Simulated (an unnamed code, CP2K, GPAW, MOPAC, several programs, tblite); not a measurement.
## Many methods on one cell: SrIF (P4/nmm)

SrIF (P4/nmm) from a database of computed structures, relaxed with r2SCAN+rVV10 in the unnamed code, was computed with several methods. The symmetry is P4/nmm (No. 129, tetragonal); conventional cell a = 4.247 Å, c = 8.768 Å, 26.36 Å³ an atom. Sr has 4 F at 2.50 Å and 4 I at 3.40 Å; I has 4 Sr at 3.40 Å; F has 4 Sr at 2.50 Å. The values are computed, spin-unpolarised, and not measurements.

```yaml
crystal:
  lattice:
    - [4.24693, 0.00000, 0.00000]
    - [0.00000, 4.24693, 0.00000]
    - [0.00000, 0.00000, 8.76764]
  atoms:
    - { symbol: Sr, position: [0.50000, 0.00000, 0.15065] }
    - { symbol: Sr, position: [0.00000, 0.50000, 0.84935] }
    - { symbol: I, position: [0.50000, 0.00000, 0.66783] }
    - { symbol: I, position: [0.00000, 0.50000, 0.33217] }
    - { symbol: F, position: [0.50000, 0.50000, 0.00000] }
    - { symbol: F, position: [0.00000, 0.00000, 0.00000] }
```

Gaps and times are for a single point on this cell; volume and bulk modulus come from each method's own relaxation or energy curve at fixed shape, which is too stiff where a cell has free coordinates or axes. Times are rough, from shared hosts (Arm Neoverse V1), and each method has its own mesh and cell size. A double dagger marks a value from a curve with shape and coordinates held. GFN1-xTB (tblite): levels, charges or heat of formation failed a check of plausibility, so no values are given. PM6 (MOPAC), PM7 (MOPAC), GFN1-xTB (tblite), GFN2-xTB (tblite) treat a cluster of cells at its zone centre, which samples few k points: where these miss a band edge, the gap comes out too large for that reason alone. Gaps from k meshes are read at a limited set of points (mesh, symmetry points, PBE's band edges), so each method's own least gap may be somewhat smaller. xTB and the PM methods were fitted mostly to molecules, and can miss a solid's gap by electronvolts. Minimal bases can be far off for gaps. Curves at held shape can't give the bulk modulus of a layered or molecular crystal, so none is listed. GLLB-SC's gap includes the derivative discontinuity. d marks a direct gap, i an indirect one (no mark: not told apart), a dash a value that wasn't computed or didn't pass its checks.

| method | kind | gap (eV) | own volume (Å³/atom) | bulk modulus (GPa) | atoms computed | processor time |
| --- | --- | --- | --- | --- | --- | --- |
| PM6 (MOPAC) | semi-empirical | 7.24 | – | – | 24 | – |
| PM7 (MOPAC) | semi-empirical | 8.81 | – | – | 24 | – |
| GFN1-xTB (tblite) | tight binding | – | – | – | 24 | – |
| GFN2-xTB (tblite) | tight binding | 3.92 | 25.11‡ | – | 24 | – |
| light PBE (260 eV, its own mesh) | light plane-wave | 4.40 d | – | – | 6 | 2.2 s |
| PBE | semilocal | 4.46 d | – | – | 6 | 16 s |
| PBE/SZV (CP2K) | small basis | 3.56 d | – | – | 6 | – |
| PBE/DZVP (CP2K) | small basis | 4.42 d | 27.86‡ | – | 6 | – |
| r2SCAN | semilocal | 5.01 d | – | – | 6 | 29 s |
| GLLB-SC (GPAW) | model potential | 7.32 | – | – | 6 | – |

Against r2SCAN (5.01 eV) the nearest gap at the points sampled is that of PBE (-0.55 eV) and the farthest that of PM7 (MOPAC) (+3.80 eV). r2SCAN is only a yardstick of convenience: semilocal gaps usually lie below measured ones, which GLLB-SC and hybrids aim to mend.

No spin-orbit coupling is included; it can move band edges with weight on the heavy atoms by tenths of an eV.
